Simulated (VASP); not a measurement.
Set up this calculation in VASP 6.6.1, as the native input.

| Quantity | Value |
| --- | --- |
| Task | relaxation of cell and atoms |
| Functional | PBE |
| Potentials or basis | VASP PAW PBE potentials, release 64 (Se, Li_sv) |
| Cutoff | 600 eV |
| k mesh | 8 × 8 × 8 |
| Occupations | fermi-dirac, width 0.05 eV |
| Spin | no spin polarisation |
| Further INCAR settings | ALGO = Fast; EDIFF = 1e-07; IBRION = 2; EDIFFG = -0.005; NSW = 40; ISIF = 3 |

The structure of Li2Se lies in POSCAR:

```
Li2Se
1.0
    0.0000000000      3.0025000000      3.0025000000
    3.0025000000      0.0000000000      3.0025000000
    3.0025000000      3.0025000000      0.0000000000
Se Li
1 2
Direct
    0.0000000000      0.0000000000      0.0000000000
    0.7500000000      0.7500000000      0.7500000000
    0.2500000000      0.2500000000      0.2500000000
```

The input as run:

INCAR

```
SYSTEM = Li2Se
PREC = Accurate ; ENCUT = 600
EDIFF = 1E-7 ; ISMEAR = -1
SIGMA = 0.05 ; LREAL = .FALSE.
LASPH = .TRUE. ; NELM = 100
ALGO = Fast ; ISIF = 3
LWAVE = .FALSE. ; LCHARG = .FALSE.
GGA = PE ; IBRION = 2
NSW = 40 ; EDIFFG = -0.005
```

KPOINTS

```
regular mesh
0
G
  8 8 8
  0 0 0
```

Potentials or basis: VASP PAW PBE potentials, release 64 (Se, Li_sv).

Launch:

```sh
$ cat potpaw_PBE.64/Se/POTCAR potpaw_PBE.64/Li_sv/POTCAR > POTCAR
$ mpirun -np 1 vasp_std > vasp.out
```

It gave:

```json
{"Pressure after relaxing": "0.0 GPa", "Band gap on the k mesh": "2.97 eV, indirect (least direct gap 3.39 eV)"}
```

Caveat: the cutoff is under 1.25 times the usual one of these potentials, so pressure, stress and relaxed cells hold a basis-set (Pulay) error; the relaxation stopped at its first step, so nothing moved.

Run time: 55 s on 1 thread of Intel(R) Xeon(R) Platinum 8175M CPU @ 2.50GHz (Skylake/Cascade Lake), on a shared host, peak memory 0.2 GiB.
